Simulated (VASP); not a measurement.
CaCl2:

```
CELL_PARAMETERS angstrom
6.40524 0.00000 0.00000
0.00000 6.40524 0.00000
0.00000 0.00000 4.18433
ATOMIC_POSITIONS crystal
Ca 0.00000 0.00000 0.00000
Ca 0.50000 0.50000 0.50000
Cl 0.19680 0.80320 0.50000
Cl 0.30320 0.30320 0.00000
Cl 0.80320 0.19680 0.50000
Cl 0.69680 0.69680 0.00000
```

The cell comes from a database or a generator and needn't be the stable form of this composition.

```yaml
Program: VASP 6.6.1
Task: relaxation of cell and atoms
Functional: PBEsol
Dispersion: D3
Potentials_or_basis: VASP PAW PBE potentials, release 64 (Ca_sv, Cl)
Cutoff: 600 eV
k_mesh: 4 × 4 × 7
Occupations: fermi-dirac, width 0.05 eV
Spin: no spin polarisation
```

At the start: pressure -1.8 GPa; volume 28.61 Å³/atom.

Question: Where does the relaxation end?

Answer: Over 7 steps the energy falls by 8.5 meV/atom and the volume is 27.15 Å³/atom (-5.1 %); space group P4_2/mnm (No. 136, to 0.05 Å).

The path:
| step | energy change (eV) | largest force (eV/Å) | pressure (GPa) | volume (Å³) |
| --- | --- | --- | --- | --- |
| 1 | 0.0000 | 0.0428 | -1.78 | 171.67 |
| 2 | -0.0498 | 0.0287 | -0.19 | 163.88 |
| 3 | -0.0502 | 0.0366 | -0.02 | 163.13 |
| 4 | -0.0502 | 0.0384 | 0.02 | 162.97 |
| 5 | -0.0508 | 0.0198 | 0.03 | 162.86 |
| 6 | -0.0511 | 0.0039 | 0.04 | 162.71 |
| 7 | -0.0512 | 0.0045 | 0.01 | 162.91 |

Final structure:
```
CELL_PARAMETERS angstrom
6.28303 0.00000 0.00000
0.00000 6.28303 0.00000
0.00000 0.00000 4.12667
ATOMIC_POSITIONS crystal
Ca 0.00000 0.00000 0.00000
Ca 0.50000 0.50000 0.50000
Cl 0.19699 0.80301 0.50000
Cl 0.30301 0.30301 0.00000
Cl 0.80301 0.19699 0.50000
Cl 0.69699 0.69699 0.00000
```

Caveat: the PAW data sets were made with another functional, which shifts forces and pressure a little.

Time and hardware: the PBEsol+D3 cell relaxation behind this (6 atoms in its input) took 12 min (wall time) on one MPI rank of Intel Xeon Platinum 8559C (Emerald Rapids). The command was `mpirun -np 1 vasp_std > vasp.out`. The host was shared, so the time is rough.
